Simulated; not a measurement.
**LuRu3B2 (LuB2Ru3-type): from the first guess to the electronic structure**

Task: find the zero-pressure cell of LuRu3B2 (LuB2Ru3-type) and describe its electrons.

Program: an electronic-structure code. Level of theory: DFT PBE, scalar-relativistic, plane waves, PAW. These are calculated values, not measurements.

## Step 1: The structure to begin with

Symmetry: P6/mmm, No. 191, hexagonal system. The conventional cell has a = 5.457 Å, b = 5.457 Å, c = 3.026 Å, α = 90.00°, β = 90.00°, γ = 120.00°. Around Lu (site symmetry 6/mmm) lie 2 Lu at 3.03 Å and 12 Ru at 3.12 Å and 6 B at 3.15 Å. B (site symmetry -6m2) is surrounded by 6 Ru at 2.18 Å and 3 Lu at 3.15 Å. Ru (site symmetry mmm) has 4 B at 2.18 Å as nearest neighbours.

Coordinates:

```xyz
6
Lattice="5.4571 0.0000 0.0000 -2.7285 4.7260 0.0000 0.0000 0.0000 3.0260" Properties=species:S:1:pos:R:3 pbc="T T T"
Lu    0.0000    0.0000    0.0000
B     0.0000    3.1506    0.0000
B     2.7285    1.5753    0.0000
Ru    2.7285    0.0000    1.5130
Ru    1.3643    2.3630    1.5130
Ru   -1.3643    2.3630    1.5130
```

## Step 2: Full relaxation

The input, input.yaml:

```yaml
crystal:
  lattice:
    - [5.4570689569, 0.0, 0.0]
    - [-2.7285344784, 4.7259603469, 0.0]
    - [0.0, 0.0, 3.0260200072]
  atoms:
    - { symbol: Lu, position: [0.0, 0.0, 0.0] }
    - { symbol: B, position: [0.3333333333, 0.6666666667, 0.0] }
    - { symbol: B, position: [0.6666666667, 0.3333333333, 0.0] }
    - { symbol: Ru, position: [0.5, 0.0, 0.5] }
    - { symbol: Ru, position: [0.5, 0.5, 0.5] }
    - { symbol: Ru, position: [0.0, 0.5, 0.5] }
basis:
  ecutwfc: 420
  ecutrho_ratio: 4
kpoints:
  mp_grid: { grid: [6, 6, 10] }
hamiltonian:
  xc: pbe
scf:
  occupations: { method: gaussian, width: 0.05 }
output:
  forces: true
  stress: true
  eigenvalues: true
relax:
  f_tol: 0.01
  max_steps: 60
  cell: { stress_tol: 0.04 }
```

The run is started by

```console
$ dft run input.yaml --threads 4 --pin off --max-ram 8192MiB --backend cpu --events-out ev --progress --plain --runs-dir out
```

Further steps of the session: The electronic structure.

Before running it: what results should come out? Wanted: space group; conventional cell; volume; pressure; gap; states at the Fermi level; Bader charges; highest ELF outside the cores.

**Answer**, as computed:

| quantity | value |
| --- | --- |
| space group | P6/mmm (No. 191) |
| conventional cell | a = 5.472 Å, b = 5.472 Å, c = 3.019 Å, α = 90.00°, β = 90.00°, γ = 120.00° |
| volume | 13.049 Å³/atom |
| pressure | -0.02 GPa |
| gap | none (metal) |
| states at the Fermi level | 3.5 per eV per cell |
| Bader charges | Lu +1.57; B -0.29; Ru -0.33 e |
| highest ELF outside the cores | 0.68, about 0.7 Å from B |

What this shows: Over the one relaxation shown the cell moved from 13.01 to 13.05 Å³/atom, a change of +0.3 %, where the pressure is zero within 0.02 GPa. There is no gap at this level of theory; the largest share of the states at the Fermi level is Ru 4d (86 % of the projected weight). The Bader partition leaves Lu most positive, at +1.57 e. Spin–orbit coupling is left out, though the cell holds Lu; it splits the 4f levels.

Wall-clock times with 6 atoms in the input: PBE cell relaxation, 14 s; PBE single point, 28 s. They ran on 4 threads of Arm Neoverse V1. The times give a sense of scale, and aren't a controlled comparison. The hosts were shared, so the times are rough. The program was a development build.
